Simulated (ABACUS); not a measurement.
TiClO:

```
Ti Cl O
1.0
     3.38000    0.00000    0.00000
     0.00000    3.79000    0.00000
     0.00000    0.00000    8.03000
Ti Cl O
2 2 2
Cartesian
  1.6900 0.0000 7.0503
  0.0000 1.8950 0.9797
  0.0000 0.0000 5.4604
  1.6900 1.8950 2.5696
  0.0000 0.0000 0.5220
  1.6900 1.8950 7.5080
```

Base run:

* Program: ABACUS 3.10.1
* Functional: RPBE
* Potentials or basis: SG15 ONCV 1.2 PBE
* Cutoff: 1361 eV
* Density cutoff: 5442 eV
* Basis: DZP LCAO (the cutoffs set its grid)
* k mesh: 8 × 7 × 4
* Occupations: fermi-dirac, width 0.05 eV
* Spin: no spin polarisation

Its results: band gap on the k mesh none (metal or under the smearing width); pressure 6.3 GPa; largest force 1.755 eV/Å.

Q: The run is repeated on the same cell with these changes: functional from RPBE to PBEsol. What comes out?

A: Band gap on the k mesh none (metal or under the smearing width); pressure -0.2 GPa; largest force 2.038 eV/Å.

PBEsol binds more tightly than RPBE, so the same cell stands under less pressure.

Caveats: the atomic orbitals were generated for these runs and aren't a published set; the potentials were made for another functional, which shifts forces and pressure; the cell's inner coordinates are idealised or old, which leaves forces on the atoms; this functional lacks dispersion, which binds the layers, so the pressure and a relaxed spacing across them are unreliable; the basis of atomic orbitals isn't converged, which shifts pressures, moduli and gaps; semilocal functionals often make such compounds metallic where correlation or magnetic order opens a gap, which also shifts bond lengths.

Wall times with 6 atoms in the input: RPBE single point, 10 s; PBEsol single point, 11 s. They ran on 4 MPI ranks of AMD EPYC 9R45 (Zen 5). Launch command: `OMP_NUM_THREADS=1 mpirun -np 4 abacus > log`. The times give a sense of scale, and aren't a controlled comparison. The hosts were shared with other jobs, which can slow a run.
